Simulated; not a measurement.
**YMg: eigenvalues along the path**

```
Y Mg
1.0
     3.80858    0.00000    0.00000
     0.00000    3.80858    0.00000
     0.00000    0.00000    3.80858
Y Mg
1 1
Direct
  0.00000 0.00000 0.00000
  0.50000 0.50000 0.50000
```

Atom numbers follow the list: Y1, Mg2.

Structure from Materials Project entry mp-615 (possibly hypothetical), not relaxed further.

Spin polarisation is left out, and whether a magnetic state lies lower isn't shown here.

All numbers below come from an electronic-structure code, DFT, r2SCAN, all-electron LAPW, scalar-relativistic.

The runs use a Γ-centred 9×9×9 k mesh, Fermi–Dirac smearing of 0.08 eV, basis error target 0.25 meV/atom, no spin polarisation.

Path points, in fractions of the reciprocal vectors: Γ (0.000, 0.000, 0.000), X (0.000, 0.500, 0.000), M (0.500, 0.500, 0.000), R (0.500, 0.500, 0.500). Levels in eV from the Fermi level; bands 14 to 18, counted from the lowest band of the run. The gap is zero.

```
# k(1/Å) point b14 b15 b16 b17 b18
0.000 Γ -5.92 -0.18 -0.18 3.79 3.79
0.059 - -5.91 -0.18 -0.17 3.71 3.71
0.118 - -5.86 -0.19 -0.14 3.52 3.52
0.177 - -5.77 -0.22 -0.10 3.29 3.29
0.236 - -5.66 -0.28 -0.05 3.05 3.05
0.295 - -5.51 -0.38 0.02 2.81 2.81
0.354 - -5.33 -0.53 0.10 2.60 2.60
0.412 - -5.13 -0.73 0.19 2.40 2.40
0.471 - -4.89 -0.99 0.28 2.22 2.22
0.530 - -4.64 -1.29 0.38 2.07 2.07
0.589 - -4.36 -1.62 0.47 1.94 1.94
0.648 - -4.06 -1.97 0.55 1.84 1.84
0.707 - -3.74 -2.33 0.61 1.77 1.77
0.766 - -3.40 -2.69 0.65 1.72 1.72
0.825 X -3.11 -2.99 0.66 1.71 1.71
0.884 - -3.09 -2.99 0.67 1.67 1.72
0.943 - -3.04 -2.97 0.69 1.57 1.73
1.002 - -2.95 -2.94 0.73 1.41 1.77
1.061 - -2.93 -2.82 0.78 1.22 1.81
1.119 - -2.89 -2.66 0.82 1.01 1.86
1.178 - -2.86 -2.47 0.80 0.86 1.92
1.237 - -2.81 -2.25 0.59 0.87 1.98
1.296 - -2.77 -2.01 0.40 0.85 2.05
1.355 - -2.73 -1.74 0.23 0.78 2.12
1.414 - -2.69 -1.47 0.08 0.66 2.18
1.473 - -2.66 -1.18 -0.04 0.48 2.23
1.532 - -2.63 -0.88 -0.12 0.26 2.28
1.591 - -2.61 -0.59 -0.18 0.01 2.30
1.650 M -2.61 -0.36 -0.20 -0.20 2.31
1.733 - -2.62 -0.69 -0.19 0.14 2.31
1.816 - -2.69 -1.00 -0.19 0.51 2.30
1.900 - -2.87 -1.16 -0.19 0.83 2.29
1.983 - -3.18 -1.13 -0.19 1.07 2.30
2.066 - -3.57 -0.96 -0.19 1.24 2.32
2.150 - -3.99 -0.72 -0.19 1.36 2.36
2.233 - -4.40 -0.45 -0.19 1.47 2.44
2.316 - -4.77 -0.24 -0.19 1.64 2.56
2.400 - -5.11 -0.19 -0.12 1.92 2.72
2.483 - -5.39 -0.18 -0.08 2.32 2.91
2.566 - -5.62 -0.18 -0.10 2.79 3.15
2.650 - -5.79 -0.18 -0.14 3.25 3.41
2.733 - -5.89 -0.18 -0.17 3.63 3.67
2.816 Γ -5.92 -0.18 -0.18 3.79 3.79
2.918 - -5.87 -0.17 -0.17 3.54 3.69
3.020 - -5.72 -0.15 -0.15 3.04 3.43
3.122 - -5.48 -0.11 -0.11 2.51 3.09
3.224 - -5.14 -0.08 -0.08 2.01 2.72
3.327 - -4.73 -0.05 -0.05 1.58 2.36
3.429 - -4.26 -0.06 -0.06 1.27 2.08
3.531 - -3.75 -0.15 -0.15 1.08 1.93
3.633 - -3.23 -0.33 -0.33 1.07 1.94
3.735 - -2.74 -0.55 -0.55 1.23 2.09
3.837 - -2.29 -0.79 -0.79 1.58 2.34
3.939 - -1.91 -0.99 -0.99 2.08 2.65
4.041 - -1.59 -1.15 -1.15 2.61 2.92
4.143 - -1.36 -1.25 -1.25 2.40 3.19
4.245 R -1.28 -1.28 -1.28 2.25 3.39
4.328 - -1.34 -1.26 -1.26 2.35 3.22
4.412 - -1.49 -1.20 -1.19 2.63 2.82
4.495 - -1.69 -1.13 -1.08 2.35 2.68
4.578 - -1.91 -1.08 -0.92 1.94 2.35
4.662 - -2.13 -1.12 -0.72 1.68 2.04
4.745 - -2.32 -1.29 -0.48 1.65 1.75
4.828 - -2.50 -1.57 -0.20 1.49 1.83
4.912 - -2.64 -1.90 0.11 1.27 2.16
4.995 - -2.76 -2.23 0.44 1.08 2.12
5.078 - -2.85 -2.53 0.78 0.93 1.98
5.162 - -2.91 -2.78 0.81 1.12 1.86
5.245 - -2.96 -2.96 0.73 1.42 1.78
5.328 - -3.07 -2.98 0.68 1.63 1.73
5.412 X -3.11 -2.99 0.66 1.71 1.71
6.578 R -1.28 -1.28 -1.28 2.25 3.39
6.637 - -1.31 -1.27 -1.27 2.30 3.26
6.696 - -1.39 -1.24 -1.24 2.45 2.94
6.755 - -1.50 -1.19 -1.19 2.54 2.69
6.814 - -1.64 -1.11 -1.11 2.11 2.99
6.873 - -1.79 -1.03 -1.03 1.69 3.12
6.932 - -1.94 -0.93 -0.93 1.29 3.01
6.991 - -2.09 -0.81 -0.81 0.92 2.90
7.049 - -2.22 -0.69 -0.69 0.59 2.78
7.108 - -2.33 -0.57 -0.57 0.31 2.66
7.167 - -2.43 -0.46 -0.46 0.07 2.55
7.226 - -2.51 -0.35 -0.35 -0.12 2.46
7.285 - -2.56 -0.27 -0.27 -0.25 2.38
7.344 - -2.60 -0.34 -0.21 -0.21 2.33
7.403 M -2.61 -0.36 -0.20 -0.20 2.31
```

Run time: the run behind this (2 atoms in its input) took 14 s on one thread of Arm Neoverse V2. The command was `dft run input.yaml --threads 1 --pin off --max-ram 2048MiB --backend cpu --events-out ev --progress --plain --runs-dir out`. The host was shared, and the program was a development build.
